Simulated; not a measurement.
input.yaml:

```yaml
crystal:
  lattice:
    - [4.0132891342, 0.0, 0.0]
    - [0.0, 4.0132891342, 0.0]
    - [0.0, 0.0, 4.0132891342]
  atoms:
    - { symbol: Sn, position: [0.0, 0.0, 0.0] }
    - { symbol: Pt, position: [0.0, 0.5, 0.5] }
    - { symbol: Pt, position: [0.5, 0.0, 0.5] }
    - { symbol: Pt, position: [0.5, 0.5, 0.0] }
basis:
  ecutwfc: 420
  ecutrho_ratio: 4
kpoints:
  mp_grid: { grid: [6, 6, 6] }
hamiltonian:
  xc: pbe
scf:
  occupations: { method: gaussian, width: 0.05 }
output:
  forces: true
  stress: true
  eigenvalues: true
```

Launched as:
```sh
dft run input.yaml --threads 4 --pin off --max-ram 7168MiB --backend cpu --events-out ev --progress --plain --runs-dir out
```

The chain of runs began from a cell as deposited in COD, expanded in volume.

What the program printed, in part:

```
Pseudopotentials: kind: paw
Pseudopotential: Sn, paw, valence charge 14, recommended cutoff 420 eV (normal), Sn.paw
Pseudopotential: Pt, paw, valence charge 18, recommended cutoff 420 eV (normal), Pt.paw
Crystal: 4 atoms, lattice volume = 64.640 Å³
Basis set: ecut = 420 eV, 1237 PW (Γ), exchange–correlation on 54×54×54 points (8 copies of the dense FFT grid, shifted against one another)
Bands: 41, of which v1, the nominal top of the filled ones, is band 34 counted from 1 (33 counted from 0)
Symmetry: 48 space group operations
Space group: Pm-3m (ITA 221), of the structure as read, at distance tolerance 4.0e-5 Å
k-points: 20 of 216
Initial density: superposition of atomic densities (neutral atoms: chi_scale 0, normalization atom), corrected by the library's trained network
Initial wavefunctions: pseudopotential atomic-orbital guess
Functional: x = pbe(κ = 0.804, μ = 0.21951), c = pbe(β = 0.06672)
```

SCF trace (energy estimate counted from the last row):
| iteration | ΔE (eV) | density residual (eV) |
| --- | --- | --- |
| 1 | 5.0e-04 | 8.27e-3 |
| 2 | 2.3e-05 | 2.30e-3 |
| 3 | 0.000 | 6.90e-5 |
| 4 | 1.0e-06 | 1.01e-6 |
| 5 | 0.000 | 4.47e-8 |
| 6 | 0.000 | 2.94e-9 |

```
SCF 1 converged in 6 iterations: F = -43594.680246 eV  dr2 = 2.94e-9
SCF converged after 6 iterations
Free energy (F): -43594.680246 eV
E sigma→0 (E₀):  -43594.679640 eV
Entropy (-TS):   -0.001212 eV (-0.303 meV/atom)
Fermi energy:    21.552551 eV
--- Per-component energies (eV) ---
  E_band       = -433.956614
  E_kinetic    = 2108.580842
  E_local      = -5208.835803  (includes V_loc(G=0)·N_el)
  E_nonlocal   = 569.557490
  E_hartree    = 2167.049878
  E_xc         = -1169.601633
  E_vxc        = -1007.421880  (∫ρ·V_xc dr)
  E_paw        = -32504.533052  (= ΣΔE_a)
  E_vpaw       = -1229.938874  (= ΣTr[D̂ρ^β])
  E_aug_tail   = 0.000611  (compensation charges beyond the density's cutoff)
  E_ewald      = -9556.897367
  E_smearing   = -0.001212  (= −TS)
--- Forces (eV/Å), atoms counted from 1 ---
  atom   1  Sn     0.00000000     0.00000000     0.00000000
  atom   2  Pt     0.00000000     0.00000000     0.00000000
  atom   3  Pt     0.00000000     0.00000000     0.00000000
  atom   4  Pt     0.00000000     0.00000000     0.00000000
--- Stress (GPa, compression-positive) ---
        7.702963       0.000000       0.000000
        0.000000       7.702963       0.000000
        0.000000       0.000000       7.702963
  P = ⅓ Tr σ = 7.7030 GPa (77.030 kbar)
```

In short (PBE): pressure 7.7 GPa, gap on the mesh zero (metallic).

Cost: 0.41 s on 4 threads of AMD EPYC 9R45 96-Core Processor (Zen 5), on a shared host, peak memory 0.42 GiB.

No spin–orbit coupling, a notable omission for heavy elements. The k-mesh is coarse, so small energy differences aren't converged.
